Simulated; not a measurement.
BP: moving P off its site

BP, F-43m, a = 4.538 Å (as given, not relaxed at this level: 1.1 GPa). The program: PBE, PAW, 420 eV, Γ-centred 6×6×6 mesh on 8 atoms, Gaussian smearing 0.05 eV; no spin polarisation.

```
CELL_PARAMETERS angstrom
4.53800 0.00000 0.00000
0.00000 -4.53800 0.00000
0.00000 0.00000 -4.53800
ATOMIC_POSITIONS crystal
B 0.00000 0.50000 0.50000
B 0.50000 0.00000 0.50000
B 0.50000 0.50000 0.00000
B 0.00000 0.00000 0.00000
P 0.75000 0.75000 0.75000
P 0.25000 0.25000 0.75000
P 0.25000 0.75000 0.25000
P 0.75000 0.25000 0.25000
```

Atom 5 (P) moves by x along the unit vector (0.577, 0.577, 0.577), with its periodic images; all else is held. y is the free energy of the cell over the start, F the force along the path summed over the moved atoms.

| x (Å) | y (meV) | F (eV/Å) |
| --- | --- | --- |
| -0.3000 | ? | ? |
| -0.2250 | 477.9 | 3.85 |
| -0.1500 | 225.8 | 2.83 |
| -0.0750 | 59.8 | 1.55 |
| 0.0000 | 0.0 | 0.00 |
| 0.0750 | 67.3 | -1.85 |
| 0.1500 | 286.4 | -4.06 |
| 0.2250 | 688.6 | -6.75 |
| 0.2625 | 970.6 | -8.32 |
| 0.3000 | 1314.8 | -10.07 |

Fit y = c2 x² + c3 x³ + c4 x⁴ to the energies of the other rows, give the force constant, and predict energy and force of the missing row.

Least squares on the rows shown. y = 11163 x² + 9249.6 x³ + 7354.0 x⁴. The force constant is 2 c2 = 22.3 eV/Å² (for all images moving together, not for a lone atom). The force −dy/dx at the missing row is 4.99 eV/Å (computed 4.60). At x = -0.3000 the fit asked for gives 814.5 meV. The run gave 796.3 meV, so the fit is 18.2 meV too high, 1.4 % of the span of the series, against an rms of 1.0 meV on the fitted rows. The row lies outside the fitted range. With a term in x⁵ added, a fit to the same known rows predicts 794.0 meV, so most of the miss is curvature that the known rows already hold.

Timing: 10 of the runs behind this (PBE single point; inputs of 8 atoms) took 2.5 to 4.2 s of wall time each (median 3.1 s), on 2 threads of Arm Neoverse V2. Launch command: `dft run input.yaml --threads 2 --pin off --max-ram 5120MiB --backend cpu --events-out ev --progress --plain --runs-dir out`. The hosts were shared, and the program was a development build.
